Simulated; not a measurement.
Bi:

```
Bi
1.0
     3.48860   -3.13258    0.00000
     3.48860    3.13258    0.00000
    -1.26023    0.00000    3.11355
Bi
2
Direct
  0.75306 0.75306 0.85738
  0.24694 0.24694 0.14262
```

This isn't the form of Bi at room conditions, which is rhombohedral.

Base run:

* Program: an electronic-structure code
* Functional: LDA
* Potentials or basis: all-electron LAPW, scalar-relativistic
* Cutoff: 190 eV (chosen from the basis error)
* Basis error allowed: 0.001 eV/atom
* k mesh: 6 × 6 × 9
* Occupations: fermi-dirac, width 0.05 eV
* Spin: no spin polarisation

Its results: pressure -3.6 GPa; largest force 0.091 eV/Å.

Question: The run is repeated on the same cell with these changes: functional from LDA to r2SCAN. What comes out?

Answer: Pressure -0.8 GPa; largest force 0.147 eV/Å.

Time and hardware: of two timed runs behind this (inputs of 2 atoms), the shorter needed 36 s of wall time and the longer 44 s, on one thread of Arm Neoverse V2. The hosts were shared with other jobs. The program was a development build.
